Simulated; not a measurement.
# LaGaO3 (R-3c): response to moved atoms and strain

How does LaGaO3 (R-3c) push back when it is distorted? Each run changes the relaxed cell in one way.

Computed with an electronic-structure code (DFT PBE, scalar-relativistic, plane waves, PAW, unless a step's input says otherwise).

1 further run of the same task is left out (it didn't finish).

## Step 1: The structure to begin with

It takes space group R-3c (No. 167, trigonal). The conventional cell has a = 5.595 Å, b = 5.595 Å, c = 13.461 Å, α = 90.00°, β = 90.00°, γ = 120.00°. Around La (site symmetry 32) lie 3 O at 2.41 Å. Ga (site symmetry -3) has 6 O at 2.00 Å as nearest neighbours. O (site symmetry 2) is surrounded by 2 Ga at 2.00 Å and 1 La at 2.41 Å.

Structure file:

```cif
data_structure
_symmetry_space_group_name_H-M 'R-3c:H'
_symmetry_Int_Tables_number 167
_cell_length_a 5.5949
_cell_length_b 5.5949
_cell_length_c 13.4611
_cell_angle_alpha 90.000
_cell_angle_beta 90.000
_cell_angle_gamma 120.000
_cell_volume 364.92
loop_
_atom_site_label
_atom_site_type_symbol
_atom_site_symmetry_multiplicity
_atom_site_Wyckoff_symbol
_atom_site_fract_x
_atom_site_fract_y
_atom_site_fract_z
_atom_site_occupancy
La1 La 6 a 0.33333 0.66667 0.91667 1
Ga1 Ga 6 b 0.00000 0.00000 0.00000 1
O1 O 18 e 0.56884 0.00000 0.25000 1
```

This cell comes from an earlier session at PBE: 12.164 Å³/atom at 0.00 GPa, on a 6×6×6 mesh.

The changes: atom 10 (O) moved 0.2 Å along x; atom 2 (La) moved 0.05 Å along x; strain e1 = +0.03, atoms carried along; strain e3 = +0.03, atoms carried along; all atoms moved at random (σ = 0.15 Å), cell strained at random (1 %).

## Step 2: Atom 10 (O) moved 0.2 Å along x

The input, input.yaml:

```yaml
crystal:
  lattice:
    - [2.797457139, 1.6151126323, 4.4870222698]
    - [-2.797457139, 1.6151126323, 4.4870222698]
    - [0.0, -3.2302252645, 4.4870222698]
  atoms:
    - { symbol: La, position: [0.25, 0.25, 0.25] }
    - { symbol: La, position: [0.75, 0.75, 0.75] }
    - { symbol: Ga, position: [0.0, 0.0, 0.0] }
    - { symbol: Ga, position: [0.5, 0.5, 0.5] }
    - { symbol: O, position: [0.8188359656, 0.6811640344, 0.25] }
    - { symbol: O, position: [0.25, 0.8188359656, 0.6811640344] }
    - { symbol: O, position: [0.6811640344, 0.25, 0.8188359656] }
    - { symbol: O, position: [0.1811640344, 0.3188359656, 0.75] }
    - { symbol: O, position: [0.75, 0.1811640344, 0.3188359656] }
    - { symbol: O, position: [0.3545827152, 0.7142532504, 0.1811640344] }
basis:
  ecutwfc: 420
  ecutrho_ratio: 4
kpoints:
  mp_grid: { grid: [6, 6, 6] }
hamiltonian:
  xc: pbe
scf:
  occupations: { method: gaussian, width: 0.05 }
output:
  forces: true
  stress: true
  eigenvalues: true
  write_density: true
  write_potential: true
  elf: true
  volumetric_format: npy
```

Launch:

```bash
> dft run input.yaml --threads 4 --pin off --max-ram 8192MiB --backend cpu --events-out ev --progress --plain --runs-dir out
```

Standard output:

```text
Warning: RAYON_NUM_THREADS=4 ignored (pool sized by the plan → 4); use --threads N
Engine: dft, aarch64-unknown-linux-gnu
Pseudopotentials: kind: paw
Pseudopotential: La, paw, valence charge 11, recommended cutoff 420 eV (normal), La.paw
Pseudopotential: Ga, paw, valence charge 13, recommended cutoff 420 eV (normal), Ga.paw
Pseudopotential: O, paw, valence charge 6, recommended cutoff 420 eV (normal), O.paw
Functional definition: PBE
  parameter kappa = 0.804
  parameter beta = 0.06672455060314922
  exchange = pbe_x(kappa = kappa, mu = beta*pi^2/3)
  correlation = pbe_c(beta = beta)
Crystal: 10 atoms, lattice volume = 121.640 Å³
Basis set: ecut = 420 eV, 2391 PW (Γ), exchange–correlation on 80×80×80 points (8 copies of the dense FFT grid, shifted against one another)
Bands: 52, of which v1, the nominal top of the filled ones, is band 42 counted from 1 (41 counted from 0)
Symmetry: 1 space group operations
Space group: P1 (ITA 1), of the structure as read, at distance tolerance 5.0e-5 Å
k-points: 112 of 216 (time reversal used)
Non-local potential: La, projectors of the file, l = 0: 3, l = 1: 2, l = 2: 2, l = 3: 3
Non-local potential: Ga, projectors of the file, l = 0: 2, l = 1: 2, l = 2: 3, l = 3: 1
Non-local potential: O, projectors of the file, l = 0: 2, l = 1: 2, l = 2: 1
PAW form: soft (Blöchl's): semilocal exchange-correlation on the pseudo side does not see the compensation charge
PAW one-centre angular grid: La, 590 points (default); XC on 64 Gauss nodes
PAW one-centre angular grid: Ga, 590 points (default); XC on 64 Gauss nodes
PAW one-centre angular grid: O, 110 points (default); XC on 64 Gauss nodes
Initial density: superposition of atomic densities (neutral atoms: chi_scale 0, normalization atom), corrected by the library's trained network
Initial wavefunctions: pseudopotential atomic-orbital guess
Functional: x = pbe(κ = 0.804, μ = 0.2195149727645171), c = pbe(β = 0.06672455060314922)
SCF iter   1: F=—  HF=-23482.283031 eV  |F-HF|=—  |Δ(HF+E_count)|=         —  Δρ=2.49e-3  dr2=2.94e-3  ethr=1.77e-3  ⟨swp⟩=4.0  Hψ=21826  notcnv=0
preconditioner: auto → Resta (q_TF=auto, 2.565 Å⁻¹)  ε∞=5.6  [insulator: Δε(μ)=3.298 eV  Ē_g=14.401 eV  σ=0.050 eV  W_gap=1.00  n_scr=26 (ndim 8)  ℏωp=30.9 eV  f_vac=0.000  D(μ)=0.00/eV (n_scr^D=0)  ε∞_Penn≈5.6]
SCF iter   2: F=—  HF=-23482.284609 eV  |F-HF|=—  |Δ(HF+E_count)|=   1.58e-3  Δρ=1.29e-3  dr2=5.28e-4  ethr=3.50e-6  ⟨swp⟩=2.4  Hψ=12266  notcnv=0  defer=67
SCF iter   3: F=—  HF=-23482.285490 eV  |F-HF|=—  |Δ(HF+E_count)|=   8.81e-4  Δρ=4.72e-4  dr2=1.39e-4  ethr=6.29e-7  ⟨swp⟩=2.2  Hψ=10037  notcnv=0  defer=67
SCF iter   4: F=—  HF=-23482.285588 eV  |F-HF|=—  |Δ(HF+E_count)|=   9.79e-5  Δρ=7.78e-5  dr2=4.08e-6  ethr=1.65e-7  ⟨swp⟩=2.0  Hψ=9449  notcnv=0  defer=67
SCF iter   5: F=—  HF=-23482.285574 eV  |F-HF|=—  |Δ(HF+E_count)|=   1.40e-5  Δρ=2.87e-5  dr2=7.00e-7  ethr=4.85e-9  ⟨swp⟩=2.0  Hψ=10342  notcnv=0  defer=67
SCF iter   6: F=-23482.285574 eV  HF=-23482.285574 eV  |F-HF|=3.32e-8  |Δ(HF+E_count)|=   1.57e-7  Δρ=9.16e-6  dr2=8.66e-8  ethr=1.19e-10  ⟨swp⟩=14.7  Hψ=50712  notcnv=0
SCF 1 converged in 6 iterations: F = -23482.285574 eV  dr2 = 8.66e-8
SCF converged after 6 iterations
Free energy (F): -23482.285574 eV
Harris-Foulkes:  -23482.285574 eV  (|F-HF|=3.32e-8)
Internal energy: -23482.285574 eV  (E = F + TS)
E sigma→0 (E₀):  -23482.285574 eV
Fermi energy:    12.400851 eV
--- Per-component energies (eV) ---
  E_band       = 90.853499
  E_kinetic    = 1672.404720
  E_local      = -5996.200405  (includes V_loc(G=0)·N_el)
  E_nonlocal   = 1348.050807
  E_hartree    = 2623.103253
  E_xc         = -860.025499
  E_vxc        = -977.892511  (∫ρ·V_xc dr)
  E_paw        = -15781.409080  (= ΣΔE_a)
  E_vpaw       = -1201.732327  (= ΣTr[D̂ρ^β])
  E_aug_tail   = 0.014404  (compensation charges beyond the density's cutoff)
  E_ewald      = -6488.223774
  E_smearing   = -0.000000  (= −TS)
  E_closure    = 0.000000  (closes the sum)
  Σ components = -23482.285574   (vs F -23482.285574, Δ=0.00e0)
--- Forces (eV/Å), atoms counted from 1 ---
  atom   1  La    -0.03871104     0.10713385     0.17074927
  atom   2  La     0.19904484     0.14420969    -0.01417981
  atom   3  Ga     0.04194824    -0.08113895    -0.01418452
  atom   4  Ga     0.49421578    -0.35372367     0.39348116
  atom   5  O      0.20584461     0.28460287     0.47736487
  atom   6  O     -0.10439053    -0.06574156     0.07616932
  atom   7  O      0.00397821     0.00592695    -0.06224615
  atom   8  O      0.23643705    -0.32118621    -0.05680117
  atom   9  O      0.76488606     0.05676434    -0.07574239
  atom  10  O     -1.80327503     0.22318331    -0.89462442
  max |Σ_I F_I| component: 3.06e-5 eV/Å
--- Stress (GPa, compression-positive) ---
        1.448811      -0.000049       0.379469
       -0.000050       1.206927      -0.160672
        0.379469      -0.160672       0.716663
  P = ⅓ Tr σ = 1.1241 GPa (11.241 kbar)
--- Band table (eV; the first three rows and the last of 112) ---
  k-point 0: bands = ["-19.3779", "-19.1684", "-6.8291", "-6.2446", "-6.0775", "-5.9806", "-5.9473", "-5.5996", "-3.4762", "-3.1443", "-3.0948", "-2.9288", "-2.7046", "-2.6478", "-2.1276", "-2.1241", "-1.9617", "-1.9438", "-1.9169", "-1.7093", "-1.6943", "-1.6853", "-0.9027", "-0.8596", "3.1384", "6.6059", "6.7112", "6.9097", "8.9054", "8.9522", "8.9873", "9.1443", "9.3852", "9.5634", "9.6657", "9.8790", "9.9181", "10.3634", "10.4132", "10.4463", "10.4826", "10.6175", "14.0561", "15.2241", "15.2898", "15.3622", "15.4397", "15.4545", "15.4885", "15.5430", "15.7257", "15.7478"]
  k-point 1: bands = ["-19.3680", "-19.1758", "-6.9232", "-6.3296", "-6.1155", "-6.0364", "-5.8679", "-5.6329", "-3.3972", "-3.1444", "-2.9175", "-2.8743", "-2.6778", "-2.5666", "-2.0672", "-2.0609", "-1.9625", "-1.9303", "-1.9147", "-1.7097", "-1.6965", "-1.6876", "-0.9738", "-0.9424", "3.3631", "6.1632", "6.8581", "7.0589", "8.4428", "8.8056", "8.8686", "9.0892", "9.1848", "9.5369", "9.6801", "9.9272", "9.9715", "10.1069", "10.2967", "10.4130", "10.4769", "10.5981", "14.3801", "15.2457", "15.3203", "15.3920", "15.4472", "15.4698", "15.5084", "15.5413", "15.6892", "15.7183"]
  k-point 2: bands = ["-19.3453", "-19.1935", "-7.0190", "-6.6406", "-6.1453", "-6.0811", "-5.7553", "-5.6773", "-3.2679", "-3.1201", "-2.7741", "-2.7171", "-2.4787", "-2.3550", "-1.9866", "-1.9715", "-1.9354", "-1.8768", "-1.8167", "-1.7109", "-1.7059", "-1.6963", "-1.1764", "-1.1707", "3.9360", "5.3602", "7.2633", "7.4323", "7.9082", "8.4604", "8.6184", "8.7254", "8.8457", "9.1765", "9.3507", "9.6515", "9.8103", "10.0879", "10.2522", "10.3439", "10.5800", "10.6393", "15.1189", "15.3487", "15.3566", "15.4061", "15.4497", "15.4993", "15.5143", "15.5671", "15.6322", "15.6759"]
  k-point 111: bands = ["-19.3314", "-19.2044", "-6.6996", "-6.5883", "-6.2669", "-6.1053", "-6.0806", "-6.0665", "-2.8554", "-2.8231", "-2.7783", "-2.6943", "-2.5424", "-2.4390", "-2.0060", "-1.9671", "-1.9436", "-1.7597", "-1.7216", "-1.7113", "-1.6217", "-1.5685", "-1.4016", "-1.2823", "4.7703", "4.8774", "7.9222", "7.9758", "8.1237", "8.1827", "8.2666", "8.3492", "9.0458", "9.0805", "9.1148", "9.1740", "9.5373", "9.6605", "10.0229", "10.0468", "10.0866", "10.1620", "15.3011", "15.4395", "15.4657", "15.4734", "15.5676", "15.5750", "15.5786", "15.5983", "15.6209", "15.6778"]
```

Run time: 30 s. Hardware: 4 threads of Arm Neoverse V1, shared host; peak memory 0.81 GiB.

This gives: volume 12.164 Å³/atom, pressure 1.12 GPa, gap on the mesh 3.31 eV.

Forces on the atoms, as numbers:

```
atom  x (eV/Å)  y (eV/Å)  z (eV/Å)
 La1    -0.039     0.107     0.171
 La2     0.199     0.144    -0.014
 Ga3     0.042    -0.081    -0.014
 Ga4     0.494    -0.354     0.393
  O5     0.206     0.285     0.477
  O6    -0.104    -0.066     0.076
  O7     0.004     0.006    -0.062
  O8     0.236    -0.321    -0.057
  O9     0.765     0.057    -0.076
 O10    -1.803     0.223    -0.895
```

Density in a lattice plane of the grid's cell (edges 5.53 and 5.53 Å, at 0.250 of the third edge), which holds La and O.

Ten even steps from ' ' (0.08 e/Å³) to '@' (7.00 e/Å³):
```
                          ..::::....            
    ........              ..==**++--..          
    ..--==--..            ..==%%@@%%==..        
    ..==****==::            ::**@@@@##--..      
    ..::++##**--..          ..::++##**--..      
      ..::====--..              ..::--::..      
          ........                              
                                                
                                                
                                                
      ....                    ....              
    ....::::....            ..::::::..          
  ....::::::::::..          ..::==++==::        
    ..::::::::::::..          ::++####==..      
    ..::::......::::..        ..::++**++::..    
      ..::::::..::::..            ::----::..    
        ..::::::::::..                ....      
          ............                          
                ....                            
                                                
```
Columns run along the first of these edges and rows up along the second, over one cell in 24 and 20 even steps from the bottom left corner. Atoms in the plane (fractional): La at (0.25, 0.25), O at (0.68, 0.82).

ELF in the same plane.

Ten even steps from ' ' (0.02) to '@' (0.88):
```
::==**##**==::..    ..::**%%@@@@%%##++::........
--**%%%%@@%%##==..    --##@@@@%%%%%%%%**--......
--##%%@@%%@@@@%%==..  ::**@@%%**==**%%%%**::....
::**%%%%####%%@@##==....--##%%##====##@@%%==....
..==%%@@%%##%%@@%%**::  ..==%%@@%%##%%@@%%**::  
  ::++%%@@@@@@@@@@##==....::==##%%@@@@@@%%**--..
    ::++%%@@@@@@%%##==........--++##%%%%##**--..
      ..--**######++--............::==++==--..  
    ........::----::..  ....................    
..--++++==::..          ..::------::..          
==##@@@@@@%%**==..      ::==**####**++--..    ..
++@@@@@@@@@@@@%%**::    --**%%%%@@@@%%##++::  ..
==@@@@@@##**##@@@@##--  ::**%%@@%%%%%%@@%%++....
--%%@@%%==....==%%@@##::..==%%@@%%####@@@@##--..
..++@@@@++      ++@@@@++....++%%@@%%%%%%@@%%++..
  ::##@@%%==....==%%@@##::  ::++%%@@@@@@@@%%**::
    --##@@@@##****%%@@##--    ..==**%%%%%%##++::
      ::**@@@@@@@@@@%%**::        ::==++++==--..
        ..==**%%%%##**==::::::::..  ....::::....
..::--::..  ..::----::::--++####++--............
```
Columns run along the first of these edges and rows up along the second, over one cell in 24 and 20 even steps from the bottom left corner. Atoms in the plane (fractional): La at (0.25, 0.25), O at (0.68, 0.82).

Both are smooth fields of the valence electrons: close to the nuclei they are not physical.

Outside the cores ELF peaks at 0.84 in the shell around O, 0.6 Å from O.

(Part 1 of 2 ends here.)
